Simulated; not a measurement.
## Single run: CaIn₂P₂

input.yaml:

```yaml
crystal:
  lattice:
    - [2.042626, 3.537928, 0.0]
    - [-2.042626, 3.537928, 0.0]
    - [0.0, 0.0, 17.681767]
  atoms:
    - { symbol: Ca, position: [0.0, 0.0, 0.5] }
    - { symbol: Ca, position: [0.0, 0.0, 0.0] }
    - { symbol: In, position: [0.6667, 0.6666, 0.32934] }
    - { symbol: In, position: [0.3334, 0.3333, 0.82934] }
    - { symbol: In, position: [0.6667, 0.6666, 0.17066] }
    - { symbol: In, position: [0.3333, 0.3333, 0.67066] }
    - { symbol: P, position: [0.3333, 0.3334, 0.39679] }
    - { symbol: P, position: [0.6666, 0.6667, 0.89679] }
    - { symbol: P, position: [0.3333, 0.3334, 0.10321] }
    - { symbol: P, position: [0.6667, 0.6667, 0.60321] }
  symmetry: { tolerance: 0.0003 }
kpoints:
  mp_grid: { grid: [5, 5, 1], shift: [0, 0, 0] }
magnetization:
  spin_polarized: true
  spin_orbit: true
scf:
  occupations: { method: fermi_dirac }
  max_iter: 100
hamiltonian:
  pseudopotentials: { kind: nc }
  xc: pbe
basis:
  ecutwfc: 420
output:
  forces: true
  stress: true
  eigenvalues: true
```

Launch command:

```bash
dft run input.yaml --threads 1 --pin off --max-ram 2560MiB --backend cpu --events-out ev --progress --plain --runs-dir out
```

Origin of the cell: a database entry, scaled a little.

Output:

```
Error: 2 input errors — fix all and re-run
  1. inconsistent input (magnetization.spin_orbit, magnetization.noncollinear): true requires noncollinear: true — spin–orbit coupling acts on 2-spinor wavefunctions; set both flags
  2. inconsistent input (magnetization.spin_orbit, hamiltonian.pseudopotentials.kind): true requires a fully-relativistic hamiltonian.pseudopotentials.kind (nc_fr or paw_fr), or kind: all_electron without datasets and paw, which then solves Dirac's equation on LAPW. paw_fr resolves this project's PAW files (source: dft) by j as it reads them
```

What is wrong with this input?

It holds spin-orbit coupling on scalar files: `magnetization` typed as { spin_polarized: true, spin_orbit: true }; `hamiltonian.pseudopotentials` typed as { kind: nc }. The input was rejected before any iteration.

Cost: the run behind this (10 atoms in its input) lasted 0.02 s of wall time on one thread of Intel Xeon Platinum 8259CL (Skylake/Cascade Lake). The host was shared, so the time is rough. The program was a development build.
